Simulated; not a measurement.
# CuF2: the cost of one run

Program: an electronic-structure code. Level of theory: DFT r²SCAN, scalar-relativistic, plane waves, PAW. These are calculated values, not measurements.

The runs add the D3(BJ) dispersion term to the functional named.

## 1. The starting structure

The structure is monoclinic, space group P2_1/c (No. 14). The conventional cell has a = 3.323 Å, b = 4.473 Å, c = 5.294 Å, α = 90.00°, β = 120.51°, γ = 90.00°. Cu (site symmetry -1) has 4 F at 1.90 to 1.92 Å as nearest neighbours. F (site symmetry 1) is surrounded by 2 Cu at 1.90 to 1.92 Å.

As a file:

```
Cu F
1.0
     3.32294    0.00000    0.03661
     0.00000    4.47333    0.00000
    -2.73793    0.00000    4.53059
Cu F
2 4
Direct
  0.00000 0.00000 0.00000
  0.00000 0.50000 0.50000
  0.25914 0.30316 0.29144
  0.74086 0.80316 0.20856
  0.74086 0.69684 0.70856
  0.25914 0.19684 0.79144
```

This cell comes from an earlier session at r²SCAN: 11.299 Å³/atom at 0.03 GPa, on a 10×6×6 mesh.

## 2. Antiferromagnetic, in the cell as typed

File input.yaml:

```yaml
crystal:
  lattice:
    - [3.3229415085, 0.0, 0.0366149776]
    - [0.0, 4.4733330886, 0.0]
    - [-2.7379323898, 0.0, 4.5305887126]
  atoms:
    - { symbol: Cu, position: [0.0, 0.0, 0.0], spin: 1.0 }
    - { symbol: Cu, position: [0.0, 0.5, 0.5], spin: -1.0 }
    - { symbol: F, position: [0.2591353368, 0.3031641529, 0.2914397956] }
    - { symbol: F, position: [0.7408646632, 0.8031641529, 0.2085602044] }
    - { symbol: F, position: [0.7408646632, 0.6968358471, 0.7085602044] }
    - { symbol: F, position: [0.2591353368, 0.1968358471, 0.7914397956] }
basis:
  ecutwfc: 500
  ecutrho_ratio: 4
kpoints:
  mp_grid: { grid: [10, 6, 6] }
hamiltonian:
  xc: r2scan
  dispersion: d3bj
scf:
  occupations: { method: gaussian, width: 0.05 }
  lower_state_search: "off"
output:
  forces: true
  stress: true
  eigenvalues: true
  populations: true
magnetization:
  spin_polarized: true
```

On the command line:

```console
> dft run input.yaml --threads 8 --pin off --max-ram 22528MiB --backend cpu --events-out ev --progress --plain --runs-dir out
```

Q: Estimate wall time and peak memory on 8 threads of Intel Xeon at 2.50GHz (Skylake/Cascade Lake), shared host.

About 66 s, with a peak of 1.3 GiB.
